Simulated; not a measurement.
Runs of the program on GdP. Symmetry: Fm-3m, No. 225, cubic system. Conventional cell: a = 5.740 Å, b = 5.740 Å, c = 5.740 Å, α = 90.00°, β = 90.00°, γ = 90.00°. Gd (site symmetry m-3m) has 6 P at 2.87 Å as nearest neighbours. P (site symmetry m-3m) is surrounded by 6 Gd at 2.87 Å. The cell comes from a database or a generator and needn't be the stable form of this composition.

```tsv
task	level	U	fixed moment (μB)	cell	k mesh	hubbard projectors	double counting	pressure (GPa)	moment (μB)
single point	PBE	-	5.2	as given	7 × 7 × 7	-	-	-0.2	5.20
single point	PBE	-	10.5	as given	7 × 7 × 7	-	-	(b)	10.50
relaxation of cell and atoms	LDA+U	Gd f U = 5 eV	-	relaxed	8 × 8 × 8	ortho-atomic (the default)	fll (the default)	0.0	6.99
single point	PBE	-	14.0	as given	7 × 7 × 7	-	-	(a)	14.00
single point	PBE	-	8.8	as given	7 × 7 × 7	-	-	2.1	8.80
```

Alike in all rows: potentials or basis built-in PAW; spin collinear, ferromagnetic start; cutoff (eV) 420; smearing fermi-dirac 0.05 eV.

Fill in the values left out.

(a) 27.1; (b) 8.6.

Caveats: a cell with one magnetic atom can't hold antiferromagnetic order, which such compounds often take; the total moment is fixed, so each spin has its own Fermi level (some runs); the thresholds are loose for stress (some runs); the magnetic or orbital state may not be the lowest (some runs); the plane-wave basis is chosen anew once the cell has moved, so the energies of steps on either side of that aren't comparable (some runs).

Wall-clock times with 2 atoms in the input: PBE single point (4 runs), 1.9 to 2.5 s each; LDA+U cell relaxation, 15 s. They ran on 2 threads of Intel Xeon Platinum 8259CL (Skylake/Cascade Lake). Launch command: `dft run input.yaml --threads 2 --pin off --max-ram 5632MiB --backend cpu --events-out ev --progress --plain --runs-dir out`. The times give a sense of scale, and aren't a controlled comparison. The hosts were shared, and the program was a development build.
